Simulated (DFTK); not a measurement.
TiSe2: band structure with PBEsol

TiSe2:

```
Se Ti
1.0
     3.53600    0.00000    0.00000
    -1.76800    3.06227    0.00000
     0.00000    0.00000    6.00400
Se Ti
2 1
Direct
  0.66667 0.33333 0.74480
  0.33333 0.66667 0.25520
  0.00000 0.00000 0.00000
```

```
Program                      : DFTK 0.8.2
Task                         : band structure
Functional                   : PBEsol
Potentials or basis          : SG15 1.2 (PBE)
Cutoff                       : 952 eV
k mesh                       : 7 × 7 × 4
Occupations                  : fermi-dirac, width 0.05 eV
Spin                         : no spin polarisation
Valence electrons            : Se 6, Ti 12
SCF tolerance on the density : 1e-06
```

The largest force is 0.027 eV/Å and the band gap on the k mesh is none (metal or under the smearing width).

Forces in eV/Å, atoms in the order of the input:
```
Se   0.000  0.000 -0.027
Se   0.000  0.000  0.027
Ti   0.000  0.000  0.000
```

Levels at the corners of the path, in eV from the Fermi level:
```tsv
point	band 10	band 11	band 12	band 13	band 14	band 15
Γ	0.20	0.47	0.47	0.50	0.50	0.63
M	-2.75	-2.28	-1.40	0.08	1.39	1.77
K	-2.60	-2.60	-2.41	1.11	1.66	1.66
Γ	0.20	0.47	0.47	0.50	0.50	0.63
A	-2.25	0.27	0.27	0.45	0.45	1.23
L	-2.50	-1.22	-0.99	-0.19	1.39	1.74
H	-3.19	-2.07	-2.07	1.12	1.27	1.27
A	-2.25	0.27	0.27	0.45	0.45	1.23
L	-2.50	-1.22	-0.99	-0.19	1.39	1.74
M	-2.75	-2.28	-1.40	0.08	1.39	1.77
K	-2.60	-2.60	-2.41	1.11	1.66	1.66
H	-3.19	-2.07	-2.07	1.12	1.27	1.27
```

Run time: 4 min on 1 thread of Intel(R) Xeon(R) Platinum 8488C (Sapphire Rapids) (shared host), peak memory 2 GiB.

Caveat: the cutoff is short for these potentials, so energies and forces aren't converged, fitted volumes are rough and the log's stress (off by 3 to 10 GPa or more in trials) isn't used; the potentials were made for another functional, which shifts forces and pressure.
